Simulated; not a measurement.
Crystal: LaTe.

```
La Te
1.0
     0.00000    3.21800    3.21800
     3.21800    0.00000    3.21800
     3.21800    3.21800    0.00000
La Te
1 1
Cartesian
  0.0000 0.0000 0.0000
  3.2180 3.2180 3.2180
```

* Program: an electronic-structure code
* Task: relaxation of cell and atoms
* Functional: r2SCAN
* Potentials or basis: built-in PAW
* Cutoff: 500 eV (not typed: the program's choice for these potentials)
* k mesh: 7 × 7 × 7
* Occupations: fermi-dirac, width 0.05 eV
* Spin: no spin polarisation
* Hubbard terms: La f U = 5 eV

At the start: volume 33.32 Å³/atom.

Task: Where does the relaxation end?

Result: It ends after 5 steps and the volume is 34.70 Å³/atom (+4.1 %); space group Fm-3m (No. 225, to 0.05 Å).

Step by step:
```csv
step,energy change (eV),largest force (eV/Å),volume (Å³)
1,0.0000,0.0000,66.65
2,-0.0066,0.0000,71.80
3,-0.0206,0.0000,69.58
4,-0.0206,0.0000,69.41
5,-0.0211,0.0000,69.41
```

Final structure:
```
La Te
1.0
     0.00000    3.26183    3.26183
     3.26183    0.00000    3.26183
     3.26183    3.26183    0.00000
La Te
1 1
Direct
  0.00000 0.00000 0.00000
  0.50000 0.50000 0.50000
```

Caveat: the magnetic or orbital state may not be the lowest; the plane-wave basis is chosen anew once the cell has moved, so the energies of steps on either side of that aren't comparable; U without spin polarisation on a metal has little footing; the PAW data sets come from PBE, with cores solved anew for the run's functional, which leaves a small shift of forces and pressure; the U is typed as a test and isn't derived for this compound.

Cost: the r2SCAN+U cell relaxation behind this (2 atoms in its input) took 11 s of wall time on 2 threads of Intel Xeon Platinum 8559C (Emerald Rapids), with a peak memory of 0.73 GiB. Command: `dft run input.yaml --threads 2 --pin off --max-ram 5632MiB --backend cpu --events-out ev --progress --plain --runs-dir out`. The host was shared, and the program was a development build.
